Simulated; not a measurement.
# CuO (P1): further runs, part 3 of 3

The steps go on from the part before.

**6. Single point, PBE**

The input, input.yaml:

```yaml
crystal:
  lattice:
    - [0.0, 2.11656, 2.11656]
    - [2.11656, 0.0, 2.11656]
    - [2.11656, 2.11656, 0.0]
  atoms:
    - { symbol: Cu, position: [0.02949772, 0.02810087, 0.90802599] }
    - { symbol: O, position: [0.47050228, 0.47189913, 0.59197401] }
hamiltonian:
  xc: pbe
  pseudopotentials: { kind: paw }
kpoints:
  mp_grid: { grid: [4, 4, 4] }
scf:
  occupations: { method: fermi_dirac, width: 0.05 }
output:
  forces: true
  stress: true
  eigenvalues: true
```

Potentials or basis: built-in PAW.

Run with:

```
$ dft run input.yaml --threads 2 --pin off --max-ram 5632MiB --backend cpu --events-out ev --progress --plain --runs-dir out
```

The program printed:

```text
Warning: RAYON_NUM_THREADS=2 ignored (pool sized by the plan → 2); use --threads N
Engine: dft, aarch64-unknown-linux-gnu
Pseudopotentials: kind: paw
Pseudopotential: Cu, paw, valence charge 19, recommended cutoff 420 eV (normal), Cu.paw
Pseudopotential: O, paw, valence charge 6, recommended cutoff 420 eV (normal), O.paw
Functional definition: PBE
  parameter kappa = 0.804
  parameter beta = 0.06672455060314922
  exchange = pbe_x(kappa = kappa, mu = beta*pi^2/3)
  correlation = pbe_c(beta = beta)
Crystal: 2 atoms, lattice volume = 18.964 Å³
Basis set: ecut = 420 eV, 339 PW (Γ), exchange–correlation on 48×48×48 points (8 copies of the dense FFT grid, shifted against one another)
Bands: 17, of which v1, the nominal top of the filled ones, is band 13 counted from 1 (12 counted from 0)
Symmetry: 1 space group operations
Space group: P1 (ITA 1), of the structure as read, at distance tolerance 2.7e-5 Å
k-points: 36 of 64 (time reversal used)
Non-local potential: Cu, projectors of the file, l = 0: 3, l = 1: 2, l = 2: 3, l = 3: 1
Non-local potential: O, projectors of the file, l = 0: 2, l = 1: 2, l = 2: 1
PAW form: soft (Blöchl's): semilocal exchange-correlation on the pseudo side does not see the compensation charge
PAW one-centre angular grid: Cu, 590 points (default); XC on 64 Gauss nodes
PAW one-centre angular grid: O, 110 points (default); XC on 64 Gauss nodes
Initial density: superposition of atomic densities (neutral atoms: chi_scale 0, normalization atom), corrected by the library's trained network
Initial wavefunctions: pseudopotential atomic-orbital guess
Functional: x = pbe(κ = 0.804, μ = 0.2195149727645171), c = pbe(β = 0.06672455060314922)
SCF iter   1: F=—  HF=-7190.551648 eV  |F-HF|=—  |Δ(HF+E_count)|=         —  Δρ=6.37e-3  dr2=3.87e-3  ethr=1.77e-3  ⟨swp⟩=5.9  Hψ=2753  notcnv=0
preconditioner: auto → none  [metal: Δε(μ)=0.025 eV  Ē_g=15.091 eV  σ=0.050 eV  W_gap=0.12  n_scr=8 (ndim 8)  ℏωp=35.2 eV  f_vac=0.000  D(μ)=2.72/eV (n_scr^D=50)  sad-step TF]
SCF iter   2: F=—  HF=-7190.551325 eV  |F-HF|=—  |Δ(HF+E_count)|=   3.23e-4  Δρ=3.50e-3  dr2=1.57e-3  ethr=1.55e-5  ⟨swp⟩=2.4  Hψ=1157  notcnv=0
SCF iter   3: F=—  HF=-7190.551076 eV  |F-HF|=—  |Δ(HF+E_count)|=   2.49e-4  Δρ=4.38e-4  dr2=3.36e-5  ethr=6.26e-6  ⟨swp⟩=1.0  Hψ=621  notcnv=0
SCF iter   4: F=—  HF=-7190.551078 eV  |F-HF|=—  |Δ(HF+E_count)|=   2.51e-6  Δρ=2.28e-4  dr2=4.41e-6  ethr=1.34e-7  ⟨swp⟩=2.3  Hψ=909  notcnv=0
SCF iter   5: F=—  HF=-7190.551077 eV  |F-HF|=—  |Δ(HF+E_count)|=   1.25e-6  Δρ=5.16e-5  dr2=2.82e-7  ethr=1.76e-8  ⟨swp⟩=2.1  Hψ=1040  notcnv=0
SCF iter   6: F=-7190.551077 eV  HF=-7190.551077 eV  |F-HF|=2.88e-8  |Δ(HF+E_count)|=   8.19e-8  Δρ=1.24e-5  dr2=1.62e-8  ethr=4.00e-10  ⟨swp⟩=5.1  Hψ=2690  notcnv=0
SCF 1 converged in 6 iterations: F = -7190.551077 eV  dr2 = 1.62e-8
SCF converged after 6 iterations
Free energy (F): -7190.551077 eV
Harris-Foulkes:  -7190.551077 eV  (|F-HF|=2.88e-8)
Internal energy: -7190.528629 eV  (E = F + TS)
E sigma→0 (E₀):  -7190.539853 eV
Entropy (-TS):   -0.022448 eV (-11.224 meV/atom)
Fermi energy:    13.150413 eV
--- Per-component energies (eV) ---
  E_band       = -396.553499
  E_kinetic    = 472.549124
  E_local      = -4658.043664  (includes V_loc(G=0)·N_el)
  E_nonlocal   = 442.206358
  E_hartree    = 2021.440438
  E_xc         = -162.144126
  E_vxc        = -208.200428  (∫ρ·V_xc dr)
  E_paw        = -1821.429655  (= ΣΔE_a)
  E_vpaw       = -487.957621  (= ΣTr[D̂ρ^β])
  E_aug_tail   = 0.002524  (compensation charges beyond the density's cutoff)
  E_ewald      = -3485.109627
  E_smearing   = -0.022448  (= −TS)
  E_closure    = -0.000000  (closes the sum)
  Σ components = -7190.551077   (vs F -7190.551077, Δ=0.00e0)
--- Forces (eV/Å), atoms counted from 1 ---
  atom   1  Cu     0.60580068     0.55406192    -0.39177923
  atom   2  O     -0.60580038    -0.55406210     0.39178306
  max |Σ_I F_I| component: 3.83e-6 eV/Å
--- Stress (GPa, compression-positive) ---
       20.024130      -3.158040       2.573163
       -3.158041      19.128778       2.407211
        2.573169       2.407216      16.358491
  P = ⅓ Tr σ = 18.5038 GPa (185.038 kbar)
--- Band table (eV; the first three rows and the last of 36) ---
  k-point 0: bands = ["-99.0668", "-56.5083", "-56.4916", "-56.3401", "-6.6202", "8.5737", "8.6291", "9.2675", "10.6922", "10.7242", "12.6121", "12.9365", "12.9705", "14.5969", "30.0520", "31.2405", "31.3637"]
  k-point 1: bands = ["-99.0663", "-56.5095", "-56.4928", "-56.3478", "-6.0745", "7.4789", "7.9966", "8.0586", "10.9614", "10.9763", "11.7720", "13.6287", "13.6544", "17.5041", "24.7679", "29.0044", "29.0693"]
  k-point 2: bands = ["-99.0657", "-56.5107", "-56.4940", "-56.3555", "-5.4407", "5.8477", "7.5282", "7.5873", "11.2573", "11.2681", "11.9036", "14.2215", "14.2465", "19.2724", "22.1554", "26.9969", "27.0510"]
  k-point 35: bands = ["-99.0657", "-56.5118", "-56.5069", "-56.3433", "-5.4279", "5.5548", "7.9327", "8.8822", "11.0772", "11.1106", "11.6479", "12.8352", "13.6558", "19.6179", "22.3256", "27.8383", "28.2631"]
```

Wall time 0.81 s (2 threads of Arm Neoverse V1, shared host); peak memory 0.27 GiB.

What came out:

```
Free energy            : -7190.5511 eV
Pressure               : 18.5 GPa
Largest force          : 0.910 eV/Å
Band gap on the k mesh : none (metal or under the smearing width)
```

Forces on the atoms (eV/Å):
```
Cu   0.606  0.554 -0.392
O   -0.606 -0.554  0.392
```

Levels at points of the mesh, in eV from the Fermi level:
```tsv
k point	band 10	band 11	band 12	band 13	band 14	band 15	band 16	band 17
(0.00, 0.00, 0.00)	-2.43	-0.54	-0.21	-0.18	1.45	16.90	18.09	18.21
(0.00, 0.00, -0.50)	-1.88	-1.25	1.07	1.10	6.12	9.01	13.85	13.90
(0.00, -0.50, 0.00)	-2.06	-1.50	-0.36	0.44	6.48	9.17	14.68	15.21
(0.00, -0.50, -0.50)	-1.78	-1.70	-1.30	-1.22	5.28	11.08	11.27	16.44
(-0.50, 0.00, 0.00)	-2.06	-1.50	-0.35	0.45	6.48	9.17	14.68	15.19
(-0.50, 0.00, -0.50)	-1.78	-1.69	-1.30	-1.21	5.29	11.06	11.26	16.45
(-0.50, -0.50, 0.00)	-1.77	-1.68	-1.27	-1.16	5.31	10.99	11.22	16.46
(-0.50, -0.50, -0.50)	-2.04	-1.50	-0.32	0.51	6.47	9.18	14.69	15.11
```

Caveat: the k mesh is coarse (spacing up to 0.64 Å⁻¹), so the values aren't converged; so large a pressure means that the cell lies far from this level's equilibrium, or that cutoff or potentials fall short; the pressure holds a Pulay correction of +0.8 GPa for the finite cutoff; an odd number of electrons without spin polarisation forces a metal; a magnetic or distorted state may lie lower; the run has no spin polarisation; semilocal functionals often make such compounds metallic where correlation or magnetic order opens a gap, which also shifts bond lengths. With open d or f shells a metallic result of PBE can be an artefact of self-interaction; +U or a hybrid may open a gap.

**7. Summary**

| task | level | U | cell | k mesh | cutoff (eV) | hubbard projectors | double counting | mesh quality | gap on the mesh (eV) | pressure (GPa) | relaxed volume (Å³/atom) | largest force (eV/Å) |
| --- | --- | --- | --- | --- | --- | --- | --- | --- | --- | --- | --- | --- |
| relaxation of cell and atoms | LDA+U | Cu d U = 5.3 eV | relaxed | 11 × 11 × 11 | 420 | ortho-atomic (the default) | fll (the default) | not flagged | none | 0.0 | 8.88 | - |
| relaxation of cell and atoms | PBEsol+D3(BJ) | - | relaxed | 11 × 11 × 11 | 420 | - | - | not flagged | none | 0.0 | 8.89 | - |
| relaxation of cell and atoms | BLYP+D3(BJ) | - | relaxed | 11 × 11 × 11 | 420 | - | - | not flagged | none | 0.0 | 9.38 | - |
| single point | PBE | - | as given | 11 × 11 × 11 | 300 | - | - | not flagged | none | 17.8 | - | 0.84 |
| single point | PBE | - | as given | 4 × 4 × 4 | 420 | - | - | coarse | none | 18.5 | - | 0.91 |

Alike in all rows: potentials or basis built-in PAW; no spin polarisation; smearing fermi-dirac 0.05 eV.

Caveats: some runs use coarse meshes; an odd number of electrons without spin polarisation forces a metal; a magnetic or distorted state may lie lower; the run has no spin polarisation; semilocal functionals often make such compounds metallic where correlation or magnetic order opens a gap, which also shifts bond lengths (some runs); the plane-wave basis is chosen anew once the cell has moved, so the energies of steps on either side of that aren't comparable (some runs); the PAW data sets come from PBE, with cores solved anew for the run's functional, which leaves a small shift of forces and pressure (some runs); pairwise dispersion overbinds metals, which lowers pressure and volume (some runs).

Total energies depend on the potentials used, so only differences within one code and one set of settings carry meaning.
